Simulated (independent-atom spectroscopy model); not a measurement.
# CsSbO₂: calculated X-ray and electron spectroscopy data

Density 5.08 g/cm³ (from a cell in the Crystallography Open Database); formula mass 287 g/mol; mass fractions Cs 46.4 %, Sb 42.5 %, O 11.2 %.

**X-ray fluorescence.** Calculated with the Sherman equation for a thick sample under monochromatic light: primary fluorescence only, ideal detector. Only a fixed set of main lines is modelled (Kα, Kβ; from Sc Lℓ, Lη, Lα, Lβ1-4,6,15, Lγ1-3; from Gd Mα and Mβ, which are rough), and Siegbahn partners within 80 eV are merged at their weighted mean. Lines under 1 keV or 0.3 % are left out.

Conditions: 8.048 keV photons, incidence 90°, take-off 30° from the surface.

```csv
energy (keV),assignment,relative intensity,depth (μm)
3.188,Sb Lℓ,2.3,1.4
3.437,Sb Lη,1.0,1.6
3.604,"Sb Lα1,2",76.6,1.8
3.795,Cs Lℓ,4.8,1.9
3.844,Sb Lβ1,45.6,2.0
3.915,"Sb Lβ3,4",18.2,2.0
3.980,Sb Lβ6,0.72,2.1
4.101,"Sb Lβ2,15",12.3,2.2
4.142,Cs Lη,1.4,1.5
4.285,"Cs Lα1,2",100.0,1.5
4.349,Sb Lγ1,4.7,1.6
4.600,"Sb Lγ2,3",2.7,1.5
4.620,Cs Lβ1,52.8,1.5
4.690,"Cs Lβ3,4",18.6,1.5
4.781,Cs Lβ6,0.81,1.5
4.935,"Cs Lβ2,15",15.4,1.6
5.281,Cs Lγ1,7.4,1.3
5.549,"Cs Lγ2,3",3.6,1.3
```

The depth is the 1/e sampling depth of each line in this geometry.

**Electron-excited X-ray lines.** Line intensities are computed for a thin foil, without absorption or detector efficiency. Only a fixed set of main lines is modelled (Kα, Kβ; from Sc Lℓ, Lη, Lα, Lβ1-4,6,15, Lγ1-3; from Gd Mα and Mβ, which are rough), and Siegbahn partners within 80 eV are merged at their weighted mean. Lines under 0.5 % are left out.

Conditions: 300 keV beam, spectrum up to 20 keV.

| energy (keV) | assignment | relative intensity |
| --- | --- | --- |
| 0.525 | O Kα1,2 | 93.1 |
| 3.188 | Sb Lℓ | 3.8 |
| 3.437 | Sb Lη | 1.3 |
| 3.604 | Sb Lα1,2 | 100.0 |
| 3.795 | Cs Lℓ | 3.3 |
| 3.844 | Sb Lβ1 | 43.8 |
| 3.915 | Sb Lβ3,4 | 16.8 |
| 3.980 | Sb Lβ6 | 0.78 |
| 4.101 | Sb Lβ2,15 | 12.6 |
| 4.142 | Cs Lη | 1.1 |
| 4.285 | Cs Lα1,2 | 87.4 |
| 4.349 | Sb Lγ1 | 5.6 |
| 4.600 | Sb Lγ2,3 | 3.4 |
| 4.620 | Cs Lβ1 | 39.1 |
| 4.690 | Cs Lβ3,4 | 15.6 |
| 4.781 | Cs Lβ6 | 0.74 |
| 4.935 | Cs Lβ2,15 | 13.3 |
| 5.281 | Cs Lγ1 | 6.1 |
| 5.549 | Cs Lγ2,3 | 3.5 |

**Electron mean free paths.** Computed with TPP-2M (inelastic) and free-atom Dirac partial waves (elastic, transport); the effective attenuation length for overlayers is L = λ(1 − 0.738 ω) with albedo ω = λ/(λ + λ_tr). The TPP-2M gap parameter is set to 0, which shortens the paths if the solid is an insulator. Both formulas are extrapolated above 2 keV.

TPP-2M valence count per formula unit: 18; free-electron plasmon energy 16.3 eV.

```tsv
energy (eV)	inelastic λ (nm)	elastic (nm)	transport (nm)	albedo	attenuation length (nm)
100	0.527	0.505	1.13	0.317	0.404
500	1.31	0.880	3.47	0.275	1.05
1130	2.41	1.36	8.28	0.225	2.01
1200	2.52	1.40	8.90	0.221	2.11
1510	3.02	1.59	11.7	0.204	2.56
2000	3.77	1.87	16.8	0.183	3.26
5000	7.98	3.24	60.0	0.117	7.29
8000	11.8	4.38	121	0.089	11.1
```
